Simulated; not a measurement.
Write the native input for the program that does the following.

```
Task                : single point
Functional          : PBE
Potentials or basis : all-electron LAPW, scalar-relativistic
Cutoff              : 349 eV (chosen from the basis error)
Basis error allowed : 0.001 eV/atom
k mesh              : 10 × 10 × 10
Occupations         : gaussian, width 0.012 eV
Spin                : no spin polarisation
```

Crystal: SiC (Moissanite 3C).

```
CELL_PARAMETERS angstrom
0.00000 2.17900 2.17900
2.17900 0.00000 2.17900
2.17900 2.17900 0.00000
ATOMIC_POSITIONS crystal
Si 0.00000 0.00000 0.00000
C 0.75000 0.75000 0.75000
```

One way to write it, as run:

input.yaml

```yaml
crystal:
  lattice:
    - [0.0, 2.179, 2.179]
    - [2.179, 0.0, 2.179]
    - [2.179, 2.179, 0.0]
  atoms:
    - { symbol: Si, position: [0.0, 0.0, 0.0] }
    - { symbol: C, position: [0.75, 0.75, 0.75] }
kpoints:
  mp_grid: { grid: [10, 10, 10] }
scf:
  occupations: { method: gaussian, width: 0.012 }
hamiltonian:
  xc: pbe
  pseudopotentials: { kind: all_electron, lapw: { basis_error: 0.001 } }
output:
  forces: true
  stress: true
  eigenvalues: true
```

Potentials or basis: all-electron LAPW, scalar-relativistic.

Launch:

```bash
$ dft run input.yaml --threads 1 --pin off --max-ram 3072MiB --backend cpu --events-out ev --progress --plain --runs-dir out
```

It gave:

```json
{
 "Pressure": "3.3 GPa",
 "Band gap on the k mesh": "1.36 eV, indirect (least direct gap 4.55 eV)"
}
```

Wall time 13 s on 1 thread of Intel(R) Xeon(R) Processor @ 2.50GHz (Skylake/Cascade Lake), with other jobs on the host, peak memory 0.27 GiB.
